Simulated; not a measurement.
Gradients around a point defect in ZnS with a Zn vacancy

Defect: a Zn vacancy, cell charge -2, 31 atoms; a supercell of ZnS (space group P6_3mc) built from a COD entry, with all atoms left at the host's positions.

```cif
data_Zn15S16
_symmetry_space_group_name_H-M 'P3m1'
_symmetry_Int_Tables_number 156
_cell_length_a 7.6454
_cell_length_b 7.6454
_cell_length_c 12.5200
_cell_angle_alpha 90.000
_cell_angle_beta 90.000
_cell_angle_gamma 120.000
loop_
_atom_site_label
_atom_site_type_symbol
_atom_site_symmetry_multiplicity
_atom_site_Wyckoff_symbol
_atom_site_fract_x
_atom_site_fract_y
_atom_site_fract_z
Zn1 Zn 3 d 0.8333 0.6667 0.0000
Zn3 Zn 1 b 0.3333 0.6667 0.0000
Zn5 Zn 3 d 0.8333 0.6667 0.5000
Zn7 Zn 1 b 0.3333 0.6667 0.5000
Zn9 Zn 3 d 0.0000 0.5000 0.2500
Zn12 Zn 3 d 0.1667 0.8333 0.7500
Zn15 Zn 1 c 0.6667 0.3333 0.7500
S16 S 3 d 0.8333 0.6667 0.1875
S18 S 1 b 0.3333 0.6667 0.1875
S20 S 3 d 0.8333 0.6667 0.6875
S22 S 1 b 0.3333 0.6667 0.6875
S24 S 1 a 0.0000 0.0000 0.4375
S25 S 3 d 0.0000 0.5000 0.4375
S28 S 3 d 0.1667 0.8333 0.9375
S31 S 1 c 0.6667 0.3333 0.9375
```

One atom of each set is listed.

The vacancy sits at fractional position (0.0000, 0.0000, 0.2500).

Level of theory: DFT, PBE, plane waves and PAW, scalar-relativistic, 420 eV cutoff, Γ-centred 3×3×2 k-points, Fermi–Dirac smearing 0.01 eV, cell charge -2.

Conventions: |V_zz| ≥ |V_yy| ≥ |V_xx|, η = (V_xx − V_yy)/V_zz, C_Q = eQV_zz/h.

Moments used: Q(33S) = -69.40 mb; Q(67Zn) = 122.0 mb.

The last gradient column comes from a run on the pure host: its own cell of 8 atoms at the same lattice, PBE, 10×10×3 k-points, atoms as given. Small differences can come from the two k-meshes.

(1) What gradients do the nuclei at and around the defect feel?

Results:

(1) The run is not spin-polarised.

| site | atoms alike | distance (Å) | to the next image (Å) | V_zz (10²¹ V/m²) | η | C_Q (MHz) | V_zz (η) in the pure host |
| --- | --- | --- | --- | --- | --- | --- | --- |
| S16 | 3 | 2.34 | 5.89 | -11.31 | 0.27 | 19.0 | 0.098 (0.00) |
| S24 | 1 | 2.35 | 8.00 | -8.68 | 0.00 | 14.6 | 0.18 (0.00) |
| Zn9 | 3 | 3.82 | 3.82 | 2.78 | 0.48 | 8.20 | 0.007 (0.00) |
| Zn1 | 3 | 3.83 | 6.63 | -2.44 | 0.39 | -7.19 | 0.18 (0.00) |
| Zn5 | 3 | 3.83 | 6.63 | -2.04 | 0.50 | -6.02 | 0.18 (0.00) |
| S18 | 1 | 4.48 | 4.48 | 2.84 | 0.00 | -4.77 | 0.098 (0.00) |
| S25 | 3 | 4.49 | 4.49 | 1.18 | 0.18 | -1.98 | 0.18 (0.00) |
| S28 | 3 | 4.49 | 7.03 | 0.94 | 0.74 | -1.57 | 0.18 (0.00) |
| Zn3 | 1 | 5.41 | 5.41 | -0.70 | 0.00 | -2.07 | 0.18 (0.00) |
| S22 | 1 | 7.03 | 7.03 | -0.75 | 0.00 | 1.27 | 0.098 (0.00) |
| Zn15 | 1 | 7.66 | 7.66 | -0.98 | 0.00 | -2.89 | 0.007 (0.00) |

The nearest sites are listed, then the nearest (where missing) and the farthest of each element: 11 of 15 sites, with |V_zz| up to 1.64 on the others.

Against the pure host, among the host's own atoms, the gradient tensor moves most on S16 at 2.34 Å, by 11.27 along its most changed direction (V_zz from 0.098 to -11.31, now along another axis); on Zn15, the farthest listed (7.66 Å), it moves by 0.99. On S16, Zn5 and S25 the largest value lies along another axis than in the host, so the two V_zz can't be compared directly. On S24, Zn1, Zn3 and S22 the defect's part outweighs the host's, and V_zz turns sign along the same axis.

The defect repeats with the cell of 31 atoms, so it feels its images. Zn9, S18, S25, Zn3, S22 and Zn15 lie about as near to a second image as to the first, so V_zz and η there (zeros too) aren't those beside a lone defect. A uniform background compensates the cell's charge. With a gap of 0.9 eV on this mesh, small gradients can still move by 0.1 × 10²¹ V/m² or more as the k-mesh gets denser. The neighbours have not yet relaxed around the defect (largest force 1.1 eV/Å), and relaxing can change the values around it severalfold.

The run took 2.4 min of wall time (2.4 min of CPU time) and 1.2 GiB at its peak, on 1 thread of Arm Neoverse V1 (aarch64; 8 cores open to the job, memory cap 3.0 GiB, no GPU), a shared host with a load of 0.4 a core.
